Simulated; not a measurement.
# LaSe (Fm-3m): equation of state with a fit

Where is the equilibrium volume of LaSe (Fm-3m), and how stiff is it? Aim: an equation of state with a fit, for LaSe (Fm-3m), run from a script.

All numbers are computed with an electronic-structure code, driven from Python. Level of theory: DFT LDA, plane waves, PAW.

### Step 1. The structure

The structure is cubic, space group Fm-3m (No. 225). The conventional cell has a = 6.060 Å, b = 6.060 Å, c = 6.060 Å, α = 90.00°, β = 90.00°, γ = 90.00°. Around La (site symmetry m-3m) lie 6 Se at 3.03 Å. Se (site symmetry m-3m) is surrounded by 6 La at 3.03 Å.

No structure file is read: the coordinates are typed or built in the script.

### Step 2. The code

Input file lase_eos.py:

```python
# -*- coding: utf-8 -*-
import dft as az
import numpy as np
from scipy.optimize import curve_fit

FILLING = "Methfessel-Paxton"
ECUT = 500
KMESH = (10, 10, 10)

vectors0 = np.array([
    [0.0, 3.03, 3.03],
    [3.03, 0.0, 3.03],
    [3.03, 3.03, 0.0],
])
sites = [
    ("La", (0.0, 0.0, 0.0)),
    ("Se", (0.5, 0.5, 0.5)),
]


def make_crystal(cell):
    crystal = az.Crystal(lattice=az.Lattice.of(cell))
    for symbol, position in sites:
        crystal = crystal.atom(symbol, position)
    return crystal

def vinet(v, e0, v0, b0, b1):
    eta = (v / v0) ** (1 / 3)
    return e0 + 2 * b0 * v0 / (b1 - 1) ** 2 * (2 - (5 + 3 * b1 * (eta - 1) - 3 * eta) * np.exp(-1.5 * (b1 - 1) * (eta - 1)))

volumes, energies = [], []
for scale in np.linspace(0.92, 1.08, 7):
    cell = vectors0 * scale ** (1 / 3)
    base = (
        make_crystal(cell).calculation()
        .functional(az.Functional.LDA)
        .occupations(FILLING, width=100 * az.meV)
        .basis(ECUT)
        .kpoints(*KMESH)
    )
    rep = base.run().report
    volumes.append(abs(np.linalg.det(cell)) / len(sites))
    energies.append(rep["free_energy_ev"] / len(sites))
    print(f"V = {volumes[-1]:8.4f} A^3/atom  F = {energies[-1]:.5f} eV/atom")

guess = (min(energies), volumes[int(np.argmin(energies))], 0.5, 4.5)
(e0, v0, b0, b1), _ = curve_fit(vinet, np.array(volumes), np.array(energies), p0=guess, maxfev=20000)
print(f"Vinet fit: V0 = {v0:.4f} A^3/atom, B0 = {160.21766 * b0:.1f} GPa, B1 = {b1:.2f}")
print("largest residual", round(1000 * float(np.abs(vinet(np.array(volumes), e0, v0, b0, b1) - energies).max()), 3), "meV/atom")
```

### Step 3. The input behind the calls

The package turns the script's settings into the engine's input (first run):

```yaml
crystal:
  lattice:
    - [0.0, 2.9469441434431336, 2.9469441434431336]
    - [2.9469441434431336, 0.0, 2.9469441434431336]
    - [2.9469441434431336, 2.9469441434431336, 0.0]
  atoms:
    - { symbol: La, position: [0.0, 0.0, 0.0] }
    - { symbol: Se, position: [0.5, 0.5, 0.5] }
basis:
  ecutwfc: 500.0
kpoints:
  mp_grid:
    grid: [10, 10, 10]
hamiltonian:
  xc: lda
scf:
  occupations:
    method: methfessel_paxton
    width: 0.1
```

### Step 4. The run

Launch:

```
python lase_eos.py
```

Log:

```text
V =  25.5927 A^3/atom  F = -5731.74378 eV/atom
V =  26.3345 A^3/atom  F = -5731.75491 eV/atom
V =  27.0763 A^3/atom  F = -5731.75462 eV/atom
V =  27.8181 A^3/atom  F = -5731.74454 eV/atom
V =  28.5599 A^3/atom  F = -5731.72608 eV/atom
V =  29.3018 A^3/atom  F = -5731.70045 eV/atom
V =  30.0436 A^3/atom  F = -5731.66869 eV/atom
Vinet fit: V0 = 26.6805 A^3/atom, B0 = 82.4 GPa, B1 = 4.51
largest residual 0.003 meV/atom
```

It took 20 s on 1 thread of Arm Neoverse V1, shared host; peak memory 0.48 GiB.

### Step 5. What changed from run to run

The engine's inputs for some of the other runs:

Run 4, against run 1:

```diff
@@ -3,3 +3,3 @@
-    - [0.0, 2.9469441434431336, 2.9469441434431336]
-    - [2.9469441434431336, 0.0, 2.9469441434431336]
-    - [2.9469441434431336, 2.9469441434431336, 0.0]
+    - [0.0, 3.03, 3.03]
+    - [3.03, 0.0, 3.03]
+    - [3.03, 3.03, 0.0]
```

Run 6, against run 1:

```diff
@@ -3,3 +3,3 @@
-    - [0.0, 2.9469441434431336, 2.9469441434431336]
-    - [2.9469441434431336, 0.0, 2.9469441434431336]
-    - [2.9469441434431336, 2.9469441434431336, 0.0]
+    - [0.0, 3.082936440276009, 3.082936440276009]
+    - [3.082936440276009, 0.0, 3.082936440276009]
+    - [3.082936440276009, 3.082936440276009, 0.0]
```

Run 7, against run 1:

```diff
@@ -3,3 +3,3 @@
-    - [0.0, 2.9469441434431336, 2.9469441434431336]
-    - [2.9469441434431336, 0.0, 2.9469441434431336]
-    - [2.9469441434431336, 2.9469441434431336, 0.0]
+    - [0.0, 3.108736271058235, 3.108736271058235]
+    - [3.108736271058235, 0.0, 3.108736271058235]
+    - [3.108736271058235, 3.108736271058235, 0.0]
```

### Step 6. The engine's runs

From the records of these 7 runs:

```
run  volume (Å³/atom)  energy from run 2 (meV/atom)  SCF cycles  CPU time (s)
  1            25.593                         11.13           6           2.3
  2            26.334                          0.00           6           2.3
  3            27.076                          0.29           6           2.4
  4            27.818                         10.37           6           2.6
  5            28.560                         28.83           6           2.7
  6            29.302                         54.46           7           2.9
  7            30.044                         86.22           7           3.1
```

Energies are free energies F = E - TS of the smeared occupations. 

### Step 7. Summary of results

| quantity | value |
| --- | --- |
| runs compared | 7 |
| range of energy | 86.22 meV/atom |
| lowest point, volume (Å³/atom) | 26.334 |
| equilibrium volume (fit) | 26.68 Å³/atom |
| bulk modulus (fit) | 82 GPa |

**Reading.** A third-order Birch-Murnaghan fit through the 7 points (the script's own form differs a little) has its minimum at 26.68 Å³ an atom, 4.1 % below the typed cell, with a bulk modulus of 82 GPa and dB/dP = 4.6. From that minimum the energy rises by 12.3 meV an atom on the compressed side and 87.4 meV on the expanded side. The window is off centre, so dB/dP is rough.
